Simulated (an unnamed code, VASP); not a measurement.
## One calculation of SnS2 (Berndtite-2T), two programs

File run.py:

```python
from ase import Atoms
from ase.calculators.vasp import Vasp
from ase.dft.bandgap import bandgap

atoms = Atoms(
    ['Sn', 'S', 'S'],
    cell=[[3.639, 0.0, 0.0], [-1.8195, 3.1514664444, 0.0], [0.0, 0.0, 5.868]],
    scaled_positions=[[0.0, 0.0, 0.0], [0.6666666667, 0.3333333333, 0.75], [0.3333333333, 0.6666666667, 0.25]],
    pbc=True,
)
calc = Vasp(
    directory='calc',
    xc='pbesol',
    pp='PBE',
    setups='materialsproject',
    prec='Accurate',
    encut=520,
    ediff=1e-06,
    ismear=0,
    sigma=0.1,
    lreal=False,
    lasph=True,
    nelm=100,
    algo='Normal',
    isif=2,
    lwave=False,
    lcharg=False,
    kpts=[8, 8, 5],
    gamma=True,
    nbands=20,
)
atoms.calc = calc

print('energy (eV):', atoms.get_potential_energy())
print('free energy (eV):', atoms.get_potential_energy(force_consistent=True))
print('forces (eV/A):')
print(atoms.get_forces())
print('stress (eV/A^3, Voigt):', atoms.get_stress())
print('Fermi level (eV):', calc.get_fermi_level())
gap, top, bottom = bandgap(calc)
print('band gap (eV):', gap, 'from (spin, k, band)', top, 'to', bottom)
```

The input input.yaml:

```yaml
crystal:
  lattice:
    - [3.639, 0.0, 0.0]
    - [-1.8195, 3.1514664444, 0.0]
    - [0.0, 0.0, 5.868]
  atoms:
    - { symbol: Sn, position: [0.0, 0.0, 0.0] }
    - { symbol: S, position: [0.6666666667, 0.3333333333, 0.75] }
    - { symbol: S, position: [0.3333333333, 0.6666666667, 0.25] }
hamiltonian:
  xc: pbesol
  pseudopotentials: { kind: paw }
kpoints:
  mp_grid: { grid: [8, 8, 5] }
scf:
  occupations: { method: gaussian, width: 0.1 }
output:
  forces: true
  stress: true
  eigenvalues: true
```

Alike in both runs: task single point; functional PBEsol; k mesh 8 × 8 × 5; occupations gaussian, width 0.1 eV; no spin polarisation.

|  | VASP | unnamed code |
| --- | --- | --- |
| version | VASP 6.6.1 | unnamed code |
| potentials or method | VASP PAW PBE potentials, release 64 (Sn_d, S) | unnamed-code PAW |
| plane-wave cutoff (eV) | 520 | 420 |
| valence electrons in the cell | 26 | 26 |

The unnamed code gave:

| Property | Result |
| --- | --- |
| gap on the k mesh at the Fermi level (eV) | 1.37 |
| least direct gap on the mesh (eV) | 1.87 |
| pressure (GPa) | 1.2 |
| largest component of the traceless stress (GPa) | 0.10 |
| rms of the force components (eV/Å) | 0.047 |

**Question.** Which values does VASP return?

**Answer.** gap on the k mesh at the Fermi level (eV): 1.39; least direct gap on the mesh (eV): 1.87; pressure (GPa): 1.1; largest component of the traceless stress (GPa): 0.12; rms of the force components (eV/Å): 0.046.

Atom by atom the forces differ by 0.000 eV/Å (rms over components).

Caveats: spin-orbit coupling is left out, which moves the levels of the heavy elements; this functional lacks dispersion, which binds the layers, so the pressure and a relaxed spacing across them are unreliable; the PAW data sets were made with another functional, which shifts forces and pressure a little (VASP); an odd mesh through Γ misses points on the zone boundary, where band edges often lie (VASP); odd divisions of the mesh miss points on the zone boundary, where band edges often lie, so the gap on the mesh can be too wide (unnamed code); the PAW data sets come from PBE, with cores solved anew for the run's functional, which leaves a small shift of forces and pressure (unnamed code).

Time and hardware:

|  | VASP | unnamed code |
| --- | --- | --- |
| wall time | not given | 0.54 s |
| run on | 1 core | 2 threads |
| processor | Intel Xeon Platinum 8559C (Emerald Rapids) | AMD EPYC 9R45 (Zen 5) |
| launch command | `python run.py` | `dft run input.yaml --threads 2 --pin off --max-ram 5632MiB --backend cpu --events-out ev --progress --plain --runs-dir out` |

Each time is that of a single run on a host shared with other jobs, which can slow it. A time includes anything else that the run computed. The unnamed code was a development build. These times show the scale of the cost.
